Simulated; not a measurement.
The system is TaN.

```
Ta N
1.0
     2.93800    0.00000    0.00000
    -1.46900    2.54438    0.00000
     0.00000    0.00000    2.88300
Ta N
1 1
Direct
  0.00000 0.00000 0.50000
  0.66667 0.33333 0.00000
```

Base run:

* Program: an electronic-structure code
* Functional: LDA
* Potentials or basis: all-electron LAPW, scalar-relativistic
* Cutoff: 350 eV
* Density cutoff: 1399 eV
* Basis error allowed: 0.001 eV/atom
* k mesh: 10 × 10 × 9
* Occupations: fermi-dirac, width 0.05 eV
* Spin: no spin polarisation

Its results: pressure -11.5 GPa.

**Question.** After a change of settings the same cell gave: pressure -4.8 GPa. Which change was it?
A. functional from LDA to r2SCAN
B. functional from LDA to PBEsol; potentials or basis from all-electron LAPW, scalar-relativistic to all-electron PAW datasets made for the crystal
C. functional from LDA to PBEsol; hubbard terms from none to Ta d U = 8 eV
D. occupations from fermi-dirac, width 0.05 eV to gaussian, width 0.02 eV

**Answer.** B.

Not every run made on this cell is shown here.

Time and hardware: 11 timed runs behind this (inputs of 2 atoms) needed 14 to 48 s of wall time each (median 30 s), on one thread of various AMD EPYC and Arm Neoverse processors. The hosts were shared, so the times are rough. The program was a development build.
